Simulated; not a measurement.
A run of the program is set up as follows.

File input.yaml:

```yaml
crystal:
  lattice:
    - [1.6300445796, 0.9411066768, 4.71567618]
    - [-1.6300445796, 0.9411066768, 4.71567618]
    - [0.0, -1.8822133536, 4.71567618]
  atoms:
    - { symbol: Mg, position: [-0.003569, -0.00378, 0.0113] }
    - { symbol: "N", position: [0.597944, 0.584267, 0.566991] }
    - { symbol: "N", position: [0.40466, 0.419031, 0.415658] }
    - { symbol: C, position: [0.492924, 0.504793, 0.50082] }
kpoints:
  mp_grid: { grid: [10, 10, 10] }
scf:
  occupations: { method: fermi_dirac, width: 0.05 }
hamiltonian:
  xc: pbe
  pseudopotentials: { kind: all_electron, lapw: { basis_error: 0.001 } }
output:
  forces: true
  stress: true
  eigenvalues: true
  populations: true
```

Potentials or basis: all-electron LAPW, scalar-relativistic.

Launch:

```console
$ dft run input.yaml --threads 2 --pin off --max-ram 5120MiB --backend cpu --events-out ev --progress --plain --runs-dir out
```

**Question.** What does it give for the band gap on the k mesh?

**Answer.** 3.73 eV, indirect (least direct gap 4.66 eV).

**Question.** What does it give for the pressure?

**Answer.** 9.0 GPa.

**Question.** Estimate the largest force.

**Answer.** 3.998 eV/Å.

**Question.** Predict the Loewdin charges.

**Answer.** Mg +1.58; N -0.82, -0.89; C +0.36 e.

Forces in eV/Å, atoms in the order of the input:
```
Mg  -0.048  0.210 -0.043
N   -0.050 -0.175  3.994
N   -0.043 -0.196 -1.247
C    0.141  0.161 -2.704
```

 A k mesh can miss the band edges.

Time and hardware: the PBE single point behind this (4 atoms in its input) took 3.3 min of wall time on 2 threads of AMD EPYC 9R45 (Zen 5), with a peak memory of 3.5 GiB. The host was shared with other jobs. The program was a development build.
